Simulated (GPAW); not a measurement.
# BeS (F-43m) in GPAW: notebook

One crystal, BeS, is run at these levels: PBE, r2SCAN; tasks: single point, relaxation of cell and atoms.

All numbers are computed with GPAW 26.7.0; they aren't measurements. Logs are shortened: lines on timing, memory, paths and dates and some standing lists are left out, and cuts for length are marked. The log counts tension as positive stress, the text compression.

## 1. The structure

The structure is cubic, space group F-43m (No. 216). The conventional cell has a = 4.850 Å, b = 4.850 Å, c = 4.850 Å, α = 90.00°, β = 90.00°, γ = 90.00°. S (site symmetry -43m) has 4 Be at 2.10 Å as nearest neighbours. Around Be (site symmetry -43m) lie 4 S at 2.10 Å.

## 2. Single point, PBE

File run.py:

```python
from ase.dft.bandgap import bandgap
from ase.io import read, write
from ase.units import GPa
from gpaw import GPAW, PW

atoms = read('POSCAR')

calc = GPAW(mode=PW(550),
            xc='PBE',
            kpts={'size': (8, 8, 8), 'gamma': True},
            occupations={'name': 'fermi-dirac', 'width': 0.05},
            nbands=11,
            maxiter=120,
            txt='gpaw.txt')
atoms.calc = calc
energy = atoms.get_potential_energy()
forces = atoms.get_forces()
stress = atoms.get_stress()
calc.write('gs.gpw')
write('result.traj', atoms)
print(f'Energy: {energy:.6f} eV')
print('Forces (eV/A):')
print(forces.round(4))
print('Stress (GPa):', (stress / GPa).round(3))
print('Fermi level:', round(calc.get_fermi_level(), 4), 'eV')
print(f'Gap: {bandgap(calc)[0]:.4f} eV, direct: {bandgap(calc, direct=True)[0]:.4f} eV')
```

File POSCAR:

```
BeS
1.0
    0.0000000000      2.4250000000      2.4250000000
    2.4250000000      0.0000000000      2.4250000000
    2.4250000000      2.4250000000      0.0000000000
S Be
1 1
Direct
    0.7500000000      0.7500000000      0.7500000000
    0.0000000000      0.0000000000      0.0000000000
```

Potentials or basis: GPAW PAW data sets (gpaw-data 1.2.1), pw.

The run is started by

```console
$ OMP_NUM_THREADS=1 python run.py
```

gpaw.txt:

```text
__  _  _
 | _ |_)|_||  |
 |__||  | ||/\| - 26.7.0

Input parameters:
  mode=PW(ecut=550.0),
  kpts=MonkhorstPack(size=(8, 8, 8), gamma=True),
  maxiter=120,
  nbands=11,
  occupations=Occupations(name='fermi-dirac', width=0.05),
  xc=XC(name='PBE')

Diagonalizing LCAO Hamiltonian
Converting LCAO to pw mode

                   S

       Be

Atoms  # Å, Bohr magnetons
|   | symbol |        x |        y |        z |    initial magnetic moments |
|---|--------|----------|----------|----------|-----------------------------|
| 0 |      S | 3.637500 | 3.637500 | 3.637500 | ( 0.0000,  0.0000,  0.0000) |
| 1 |     Be | 0.000000 | 0.000000 | 0.000000 | ( 0.0000,  0.0000,  0.0000) |

Unit cell  # Å
| periodic |        x |        y |        z |  lengths |    angles |
|----------|----------|----------|----------|----------|-----------|
|      yes | 0.000000 | 2.425000 | 2.425000 | 3.429468 | 60.000000 |
|      yes | 2.425000 | 0.000000 | 2.425000 | 3.429468 | 60.000000 |
|      yes | 2.425000 | 2.425000 | 0.000000 | 3.429468 | 60.000000 |

Number of symmetries: 24
Symmetry operations  # r_c * U_cc + t_c -> r_c
|    | kind |            matrix            |
|----|------|------------------------------|
|  0 |  E   |  1, 0, 0,  0, 1, 0,  0, 0, 1 |
|  1 |  σ   |  1, 0, 0,  0, 0, 1,  0, 1, 0 |
|  2 |  σ   |  1, 0,-1,  0, 1,-1,  0, 0,-1 |
|  3 |  C3  |  1, 0,-1,  0, 0,-1,  0, 1,-1 |
|  4 |  C3  |  1,-1, 0,  0,-1, 1,  0,-1, 0 |
|  5 |  σ   |  1,-1, 0,  0,-1, 0,  0,-1, 1 |
|  6 |  σ   |  0, 1, 0,  1, 0, 0,  0, 0, 1 |
|  7 |  C3  |  0, 1, 0,  0, 0, 1,  1, 0, 0 |
|  8 |  C2  |  0, 1,-1,  1, 0,-1,  0, 0,-1 |
|  9 |  S4  |  0, 1,-1,  0, 0,-1,  1, 0,-1 |
| 10 |  C3  |  0, 0, 1,  1, 0, 0,  0, 1, 0 |
| 11 |  σ   |  0, 0, 1,  0, 1, 0,  1, 0, 0 |
| 12 |  S4  |  0, 0,-1,  1, 0,-1,  0, 1,-1 |
| 13 |  C3  |  0, 0,-1,  0, 1,-1,  1, 0,-1 |
| 14 |  S4  |  0,-1, 1,  1,-1, 0,  0,-1, 0 |
| 15 |  C2  |  0,-1, 1,  0,-1, 0,  1,-1, 0 |
| 16 |  C3  |  0,-1, 0,  1,-1, 0,  0,-1, 1 |
| 17 |  S4  |  0,-1, 0,  0,-1, 1,  1,-1, 0 |
| 18 |  S4  | -1, 1, 0, -1, 0, 1, -1, 0, 0 |
| 19 |  C3  | -1, 1, 0, -1, 0, 0, -1, 0, 1 |
| 20 |  C3  | -1, 0, 1, -1, 1, 0, -1, 0, 0 |
| 21 |  S4  | -1, 0, 1, -1, 0, 0, -1, 1, 0 |
| 22 |  σ   | -1, 0, 0, -1, 1, 0, -1, 0, 1 |
| 23 |  C2  | -1, 0, 0, -1, 0, 1, -1, 1, 0 |

BZ-sampling:
  Number of BZ points: 512
  Number of IBZ points: 29

  Monkhorst-Pack size: [8, 8, 8]
  Monkhorst-Pack shift: [0.0625, 0.0625, 0.0625]

K-points  # in reciprocal-cell coordinates
|     |                                coordinates |     weight |
|-----|--------------------------------------------|------------|
|   0 | (  0.00000000,   0.00000000,   0.00000000) | 0.00195312 |
|   1 | (  0.12500000,   0.12500000,   0.00000000) | 0.01171875 |
|   2 | (  0.12500000,   0.12500000,   0.12500000) | 0.01562500 |
|   3 | (  0.25000000,   0.12500000,   0.12500000) | 0.02343750 |
|   4 | (  0.25000000,   0.25000000,   0.00000000) | 0.01171875 |
|   5 | (  0.25000000,   0.25000000,   0.12500000) | 0.04687500 |
|   6 | (  0.25000000,   0.25000000,   0.25000000) | 0.01562500 |
|   7 | (  0.37500000,   0.25000000,  -0.37500000) | 0.04687500 |
|   8 | (  0.37500000,   0.25000000,   0.12500000) | 0.04687500 |
|   9 | (  0.37500000,   0.25000000,   0.25000000) | 0.04687500 |
| ... |                                            |            |
|  28 | (  0.50000000,   0.50000000,   0.50000000) | 0.00781250 |

Plane wave coefficients: 869
Cutoff: 550.0 eV

Spin-components: 1 (collinear spins)
Bands:           11
Projectors:      8
Spin-degeneracy: 2
Datatype:        complex128

Parallelization:
  kpt:    1
  domain: 1
  band:   1

Density:
  Valence electrons: 8.0
  Components: 1
  Grid points: [20 20 20]
  Charge: 0.0  # |e|

Potential:
  Grid points: [20 20 20]

species:
  S:
    name:    Sulfur
    Z:       16.0
    valence: 6
    core:    10
    charge:  0.0  # [|e|]
    compensation charges:
      type: gauss
      rc: 0.24  # [Å]
      lmax: 2
    cutoffs:
      filter: 1.77  # [Å]
      core: 1.66  # [Å]
    projectors
    | kind |    occ | energy [eV] | rcut [Å] |
    |------|--------|-------------|----------|
    |   3s |  2.000 |     -17.254 |    0.974 |
    |   3p |  4.000 |      -7.008 |    0.979 |
    |    s |        |       9.957 |    0.974 |
    |    p |        |      20.203 |    0.979 |
    |    d |        |       0.000 |    0.900 |

    Using partial waves for S as LCAO basis

  Be:
    name:    Beryllium
    Z:       4.0
    valence: 2
    core:    2
    charge:  0.0  # [|e|]
    compensation charges:
      type: gauss
      rc: 0.25  # [Å]
      lmax: 2
    cutoffs:
      filter: 1.42  # [Å]
      core: 1.77  # [Å]
    projectors
    | kind |    occ | energy [eV] | rcut [Å] |
    |------|--------|-------------|----------|
    |   2s |  2.000 |      -5.610 |    0.794 |
    |   2p |  0.000 |      -2.018 |    0.794 |
    |    s |        |      21.602 |    0.794 |

    Using partial waves for Be as LCAO basis

Reference energy: -11255.804871  # eV

eigensolver:
  PPCG
  Converge bands: occupied
  niter=2

density mixing:
  MSR1-Mixer
  Pratt-step length: 0.05
  Maximum mixing coefficient: 0.75
  Old densities: 10
  SVD Regularization: 0.005
  Good broyden scale: 1.0
  Trust region scale: 1.0
  Backstep threshold: 4.0
  History deletion threshold: 6.0
  Fourier metric: weight=20.0, sigma=0.015

occupation numbers:
  Fermi-Dirac:
    width: 0.0500  # eV

poisson solver:
  ecut: 4400.0  # eV

xc functional:
  name: PBE with 2 nearest neighbor stencil

convergence criteria:
- Maximum [total energy] change in last 3 cyles: 0.0005 eV / valence electron
- Maximum integral of absolute [dens]ity change: 0.0001 electrons / valence electron
- Maximum integral of absolute [eigenst]ate change: 4e-08 eV^2 / valence electron
maximum number of iterations: 120

SCF iterations
|iter     | |      energy | eigst |  dens |
|---------|-|-------------|-------|-------|
|iter:   1| |  -10.040051 | -0.08 |       |
|iter:   2| |  -10.024156 | -2.41 | -0.93 |
|iter:   3| |   -9.917311 | -2.11 | -0.96 |
|iter:   4| |   -9.920044 | -3.21 | -1.57 |
|iter:   5| |   -9.920581c| -4.51 | -2.18 |
|iter:   6| |   -9.920645c| -5.54 | -2.68 |
|iter:   7| |   -9.920646c| -7.20 | -3.76 |
|iter:   8| |   -9.920646c| -8.16c| -4.17c|

Converged in 8 steps
Energy contributions relative to reference atoms: (reference = -11255.804871)

Energy contributions:
  Kinetic:          11.765540
  Coulomb:         -10.829124
  Zero:              0.010760
  External:          0.000000
  Xc:              -10.867822
  Entropy:          -0.000000
  Spinorbit:         0.000000
  ----------------------------
  Free energy:      -9.920646
  Extrapolated:     -9.920646

dipole moment: (-1.691640, -1.691640, -1.691640)  # |e|*Ang

Fermi level: 6.559
Eigenvalues  # (at kpt = [0.000, 0.000, 0.000])
| band index |      eig [eV] | occ [0-2] |
|------------|---------------|-----------|
|          0 |        -9.014 |     2.000 |
|          1 |         4.692 |     2.000 |
|          2 |         4.692 |     2.000 |
|          3 |         4.692 |     2.000 |
|          4 |        10.336 |     0.000 |
|          5 |        10.336 |     0.000 |
|          6 |        10.336 |     0.000 |
|          7 |        10.565 |     0.000 |
|          8 |        17.360 |     0.000 |
|          9 |        17.360 |     0.000 |
|         10 |        19.588 |     0.000 |

Gap: 3.103 eV
Transition (v -> c):
  (s=0, k=0, n=3, [0.00, 0.00, 0.00]) -> (s=0, k=24, n=4, [0.50, 0.50, 0.00])
Direct/indirect transitions are different
Direct gap: 5.643 eV
Transition at: (s=0, k=0, n=3, [0.00, 0.00, 0.00])

Forces  # eV/Ang
|        x |       y |        z |
|----------|---------|----------|
| -0.00000 | 0.00000 |  0.00000 |  # S    0
| -0.00000 | 0.00000 | -0.00000 |  # Be   1

Stress tensor  # eV/Ang^3
|         x |         y |         z |
|-----------|-----------|-----------|
| -0.013736 | -0.000000 | -0.000000 |
| -0.000000 | -0.013736 |  0.000000 |
| -0.000000 |  0.000000 | -0.013736 |

# Writing to gs.gpw (mode='')
```

stdout:

```text
Energy: -9.920646 eV
Forces (eV/A):
[[-0.  0.  0.]
 [-0.  0. -0.]]
Stress (GPa): [-2.201 -2.201 -2.201  0.    -0.    -0.   ]
Fermi level: 6.5594 eV
Gap: 3.1029 eV, direct: 5.6434 eV
```

It took 5.5 s on 1 thread of Arm Neoverse V1, shared host; peak memory 0.13 GiB.

These settings aren't checked as converged: the numbers below hold their error.

What came out:

```
Free energy            : -9.9206 eV
Pressure               : 2.2 GPa
Band gap on the k mesh : 3.10 eV, indirect (least direct gap 5.64 eV)
```

Caveat: the cutoff is short for stress and forces, so pressures can be off by a GPa or more.

## 3. Relaxation of cell and atoms, r2SCAN

File run.py:

```python
from ase.filters import FrechetCellFilter
from ase.io import read, write
from ase.optimize import BFGS
from gpaw import GPAW, PW

atoms = read('BeS.xyz')

calc = GPAW(mode=PW(800),
            xc='MGGA_X_R2SCAN+MGGA_C_R2SCAN',
            kpts={'size': (9, 9, 9), 'gamma': True},
            occupations={'name': 'fermi-dirac', 'width': 0.05},
            nbands=11,
            convergence={'density': 1e-05, 'forces': 0.0001},
            maxiter=150,
            txt='gpaw.txt')
atoms.calc = calc
opt = BFGS(FrechetCellFilter(atoms), trajectory='relax.traj', logfile='-')
done = opt.run(fmax=0.02, steps=60)
calc.write('gs.gpw')
write('result.traj', atoms)
print('Converged:', done)
print('Cell:', atoms.cell.cellpar().round(4))
print('Volume:', round(atoms.get_volume(), 4))
print(atoms.get_scaled_positions().round(5))
```

File BeS.xyz:

```xyz
2
Lattice="0.0000000000 2.4250000000 2.4250000000 2.4250000000 0.0000000000 2.4250000000 2.4250000000 2.4250000000 0.0000000000" Properties=species:S:1:pos:R:3 pbc="T T T"
S      3.6375000000      3.6375000000      3.6375000000
Be     0.0000000000      0.0000000000      0.0000000000
```

Potentials or basis: GPAW PAW data sets (gpaw-data 1.2.1), pw.

The run is started by

```console
$ OMP_NUM_THREADS=1 python run.py
```

Wall time 2.8 min (1 thread of Arm Neoverse V1, shared host); peak memory 0.26 GiB.

The run converged. Its results:

| Item | Value |
| --- | --- |
| Free energy | -14.5521 eV |
| Relaxed volume | 14.53 Å³/atom |
| Relaxed cell | a = 3.451 Å, b = 3.451 Å, c = 3.451 Å, α = 60.00°, β = 60.00°, γ = 60.00° |
| Space group after relaxing (to 0.05 Å) | F-43m (No. 216) |
| Energy gained by relaxing | 1.8 meV/atom |
| Ionic steps | 3 |
| Pressure after relaxing | 0.0 GPa |
| Band gap on the k mesh | 3.70 eV, indirect (least direct gap 6.23 eV) |

The path:
| step | energy change (eV) | largest force (eV/Å) | pressure (GPa) | volume (Å³) |
| --- | --- | --- | --- | --- |
| 1 | 0.0000 | 0.0000 | 1.97 | 28.52 |
| 2 | -0.0012 | 0.0000 | 1.58 | 28.63 |
| 3 | -0.0035 | 0.0000 | 0.03 | 29.07 |

Final structure:
```cif
data_structure
_symmetry_space_group_name_H-M 'P 1'
_symmetry_Int_Tables_number 1
_cell_length_a 3.4513
_cell_length_b 3.4513
_cell_length_c 3.4513
_cell_angle_alpha 60.000
_cell_angle_beta 60.000
_cell_angle_gamma 60.000
_cell_volume 29.07
loop_
_atom_site_label
_atom_site_type_symbol
_atom_site_fract_x
_atom_site_fract_y
_atom_site_fract_z
_atom_site_occupancy
S1 S 0.75000 0.75000 0.75000 1
Be1 Be 0.00000 0.00000 0.00000 1
```

Levels at points of the mesh, in eV from the valence-band top:
| k point | band 2 | band 3 | band 4 | band 5 | band 6 | band 7 |
| --- | --- | --- | --- | --- | --- | --- |
| (0.00, 0.00, 0.00) | 0.00 | 0.00 | 0.00 | 6.23 | 6.23 | 6.23 |

Caveat: the real-space grid changes only in steps as the cell moves; the PAW data sets were made with another functional, which shifts forces and pressure a little; an odd mesh through Γ misses points on the zone boundary, where band edges often lie.
